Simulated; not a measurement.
The system is Sb.

```xyz
2
Lattice="2.1542 1.2437 3.7580 -2.1542 1.2437 3.7580 0.0000 -2.4875 3.7580" Properties=species:S:1:pos:R:3 pbc="T T T"
Sb    0.0000    0.0000    8.6416
Sb    0.0000    0.0000    2.6324
```

- Program: an electronic-structure code
- Task: relaxation of cell and atoms
- Functional: RPBE
- Dispersion: D3(BJ)
- Potentials or basis: all-electron LAPW, scalar-relativistic
- Basis error allowed: 0.001 eV/atom
- k mesh: 8 × 8 × 8
- Occupations: fermi-dirac, width 0.05 eV
- Spin: no spin polarisation

At the start: volume 30.21 Å³/atom.

Where does the relaxation end?

Over 8 steps the energy falls by 412.9 meV/atom and the volume is 23.11 Å³/atom (-23.5 %); space group R-3m (No. 166, to 0.05 Å).

The path:
```
step  energy change (eV)  largest force (eV/Å)  volume (Å³)
   1              0.0000                0.2678        60.41
   2             -0.5553                0.7357        52.22
   3             -0.8197                0.0049        45.64
   4             -0.8238                0.0795        46.57
   5             -0.8255                0.0273        46.29
   6             -0.8257                0.0113        46.24
   7             -0.8257                0.0021        46.22
   8             -0.8258                0.0021        46.22
```

Final structure:
```xyz
2
Lattice="1.9570 1.1299 3.4839 -1.9570 1.1299 3.4839 0.0000 -2.2597 3.4839" Properties=species:S:1:pos:R:3 pbc="T T T"
Sb    0.0000    0.0000    7.8390
Sb    0.0000    0.0000    2.6128
```

Caveat: the volume moved by over 15 %; the volume moved by -23 % from the deposited cell, more than functionals usually miss.

Cost: the RPBE+D3(BJ) cell relaxation behind this (2 atoms in its input) took 99 s of wall time on one thread of Arm Neoverse V1, with a peak memory of 0.39 GiB. The command was `dft run input.yaml --threads 1 --pin off --max-ram 3072MiB --backend cpu --events-out ev --progress --plain --runs-dir out`. The host was shared with other jobs. The program was a development build.
